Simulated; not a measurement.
CaMn2As2:

```
CELL_PARAMETERS angstrom
4.00034 0.00000 0.00000
-2.00017 3.46439 0.00000
0.00000 0.00000 6.99554
ATOMIC_POSITIONS crystal
As 0.33333 0.66667 0.27090
As 0.66667 0.33333 0.72910
Mn 0.66667 0.33333 0.38413
Mn 0.33333 0.66667 0.61587
Ca 0.00000 0.00000 0.00000
```

The cell is a database's computed one.

- Program: an electronic-structure code
- Task: relaxation of cell and atoms
- Functional: PBE
- Dispersion: D3(BJ)
- Potentials or basis: built-in PAW
- Cutoff: 420 eV (not typed: the program's choice for these potentials)
- k mesh: 8 × 8 × 4
- Occupations: fermi-dirac, width 0.05 eV
- Spin: collinear spin, ferromagnetic start
- Starting moments: [0.0, 0.0, 4.0, 4.0, 0.0] μB

At the start: volume 19.39 Å³/atom.

Where does the relaxation end?

It ends after 5 steps and the volume is 18.30 Å³/atom (-5.6 %); space group P-3m1 (No. 164, to 0.05 Å); moment 4.69 μB per cell.

Step by step:
| step | energy change (eV) | largest force (eV/Å) | volume (Å³) |
| --- | --- | --- | --- |
| 1 | 0.0000 | 0.0586 | 96.95 |
| 2 | -0.0540 | 0.2811 | 92.01 |
| 3 | -0.0643 | 0.0757 | 91.43 |
| 4 | -0.0648 | 0.0049 | 91.51 |
| 5 | -0.0639 | 0.0049 | 91.51 |

Final structure:
```yaml
crystal:
  lattice:
    - [3.91404, 0.00000, 0.00000]
    - [-1.95702, 3.38966, 0.00000]
    - [0.00000, 0.00000, 6.89757]
  atoms:
    - { symbol: As, position: [0.33333, 0.66667, 0.26888] }
    - { symbol: As, position: [0.66667, 0.33333, 0.73112] }
    - { symbol: Mn, position: [0.66667, 0.33333, 0.38586] }
    - { symbol: Mn, position: [0.33333, 0.66667, 0.61414] }
    - { symbol: Ca, position: [0.00000, 0.00000, 0.00000] }
```

Caveat: the plane-wave basis is chosen anew once the cell has moved, so the energies of steps on either side of that aren't comparable; only a ferromagnetic start was run, and an antiferromagnetic order may lie lower in energy; pairwise dispersion overbinds metals, which lowers pressure and volume.

The PBE+D3(BJ) cell relaxation behind this (5 atoms in its input) took 29 s on 2 threads of AMD EPYC 9R14 (Zen 4), with a peak memory of 0.62 GiB. Launch command: `dft run input.yaml --threads 2 --pin off --max-ram 5632MiB --backend cpu --events-out ev --progress --plain --runs-dir out`. The host was shared, so the time is rough. The program was a development build.
